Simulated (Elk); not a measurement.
## CrSe₂ (P-3m1): Fourier components of the computed spin density

```yaml
crystal:
  lattice:
    - [3.52807, 0.00000, 0.00000]
    - [-1.76403, 3.05539, 0.00000]
    - [0.00000, 0.00000, 5.77303]
  atoms:
    - { symbol: Cr, position: [0.00000, 0.00000, 0.00000] }
    - { symbol: Se, position: [0.66667, 0.33333, 0.75285] }
    - { symbol: Se, position: [0.33333, 0.66667, 0.24715] }
```

The geometry is a structure from the Materials Project, held fixed and not relaxed.

Functional, mesh and filling: LDA, 8×8×5 k mesh, Fermi–Dirac smearing of 0.1 eV. Elk is version 11.2.3 with local patches, all-electron APW+lo. Site moments are integrated in spheres about the atoms. Seed fields start moments on Cr1↑.

Site moments (μB): Cr1 2.31, Se2 -0.14, Se3 -0.14. Cell moment 2.16 μB.

F_M is the Fourier component of the spin density over the cell (no orbital part, no thermal factor), F_c that of the electron density; indices refer to the reciprocal vectors of the cell shown.

| h k l | equivalent reflections | sin θ/λ (1/Å) | size of F_M (μB/cell) | size of F_c (e/cell) |
| --- | --- | --- | --- | --- |
| 0 0 0 | 1 | 0.000 | 2.163 | 92.00 |
| 0 0 -1 | 2 | 0.087 | 2.292 | 23.41 |
| 0 -1 0 | 6 | 0.164 | 1.883 | 9.33 |
| 0 0 2 | 2 | 0.173 | 1.909 | 37.38 |
| 0 1 1 | 6 | 0.185 | 1.503 | ? |
| 1 0 1 | 6 | 0.185 | 1.761 | ? |
| 1 -1 2 | 6 | 0.238 | 1.133 | 43.62 |
| 1 -1 -2 | 6 | 0.238 | ? | 40.42 |
| 0 0 3 | 2 | 0.260 | 1.146 | 13.19 |
| 1 -2 0 | 6 | 0.283 | 0.971 | 62.83 |
| -1 -1 1 | 12 | 0.296 | 0.869 | 15.66 |
| -1 1 -3 | 6 | 0.307 | 0.803 | 23.95 |
| 0 1 -3 | 6 | 0.307 | 0.849 | 55.59 |
| -2 0 0 | 6 | 0.327 | 0.734 | 8.42 |
| -1 2 2 | 12 | 0.332 | 0.673 | 30.49 |
| 0 2 -1 | 6 | 0.339 | 0.757 | 51.45 |
| 2 -2 1 | 6 | 0.339 | 0.628 | 24.71 |
| 0 0 -4 | 2 | 0.346 | 0.735 | 56.97 |
| 2 0 2 | 6 | 0.370 | 0.625 | 35.29 |
| -2 0 2 | 6 | 0.370 | 0.500 | 32.93 |
| -1 1 4 | 6 | 0.383 | 0.560 | 5.49 |
| -1 1 -4 | 6 | 0.383 | 0.526 | 10.57 |
| 1 1 -3 | 12 | 0.385 | 0.493 | 10.48 |
| 0 2 3 | 6 | 0.418 | 0.324 | 47.13 |
| 2 0 3 | 6 | 0.418 | 0.443 | 21.31 |
| 2 -3 0 | 12 | 0.433 | 0.397 | 7.83 |

Problem. Fill in "size of F_c (e/cell)" for the row "1 0 1".

Solution. 29.94.

Problem. What belongs in the row "0 1 1", column "size of F_c (e/cell)"?

Solution. 65.87.

Problem. What belongs in the row "1 -1 -2", column "size of F_M (μB/cell)"?

Solution. 1.238.

Elk makes no search for lower states. The magnetic state is the one that this cell and start allow. It needn't be the compound's measured order, which may need a larger cell or be absent.

The Elk run behind this (3 atoms in its input) took 71 s (wall time) on 2 threads of Arm Neoverse V1. The command was `OMP_NUM_THREADS=2 elk`. The host was shared with other jobs.
